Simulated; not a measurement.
The system is MgCu2.

```
CELL_PARAMETERS angstrom
0.00000 3.51050 3.51050
3.51050 0.00000 3.51050
3.51050 3.51050 0.00000
ATOMIC_POSITIONS crystal
Cu 0.12500 0.62500 0.12500
Cu 0.12500 0.12500 0.62500
Cu 0.62500 0.12500 0.12500
Cu 0.12500 0.12500 0.12500
Mg 0.75000 0.75000 0.75000
Mg 0.50000 0.50000 0.50000
```

* Program: an electronic-structure code
* Task: relaxation of cell and atoms
* Functional: PBEsol
* Potentials or basis: built-in PAW
* Cutoff: 420 eV (not typed: the program's choice for these potentials)
* k mesh: 7 × 7 × 7
* Occupations: fermi-dirac, width 0.05 eV
* Spin: no spin polarisation

At the start: volume 14.42 Å³/atom.

Task: How do energy, volume and symmetry change on relaxing?

Result: It ends after 5 steps and the volume is 13.92 Å³/atom (-3.5 %); space group Fd-3m (No. 227, to 0.05 Å).

Step by step:
```
step  energy change (eV)  largest force (eV/Å)  volume (Å³)
   1              0.0000                0.0000        86.52
   2             -0.0305                0.0000        84.43
   3             -0.0340                0.0000        83.46
   4             -0.0340                0.0000        83.52
   5             -0.0328                0.0000        83.52
```

Final structure:
```cif
data_structure
_symmetry_space_group_name_H-M 'P 1'
_symmetry_Int_Tables_number 1
_cell_length_a 4.9065
_cell_length_b 4.9065
_cell_length_c 4.9065
_cell_angle_alpha 60.000
_cell_angle_beta 60.000
_cell_angle_gamma 60.000
_cell_volume 83.52
loop_
_atom_site_label
_atom_site_type_symbol
_atom_site_fract_x
_atom_site_fract_y
_atom_site_fract_z
_atom_site_occupancy
Cu1 Cu 0.12500 0.62500 0.12500 1
Cu2 Cu 0.12500 0.12500 0.62500 1
Cu3 Cu 0.62500 0.12500 0.12500 1
Cu4 Cu 0.12500 0.12500 0.12500 1
Mg1 Mg 0.75000 0.75000 0.75000 1
Mg2 Mg 0.50000 0.50000 0.50000 1
```

Caveat: the plane-wave basis is chosen anew once the cell has moved, so the energies of steps on either side of that aren't comparable; the PAW data sets come from PBE, with cores solved anew for the run's functional, which leaves a small shift of forces and pressure.

The PBEsol cell relaxation behind this (6 atoms in its input) took 14 s (wall time) on 2 threads of Intel Xeon Platinum 8375C (Ice Lake), with a peak memory of 0.51 GiB. Launch command: `dft run input.yaml --threads 2 --pin off --max-ram 5632MiB --backend cpu --events-out ev --progress --plain --runs-dir out`. The host was shared with other jobs. The program was a development build.
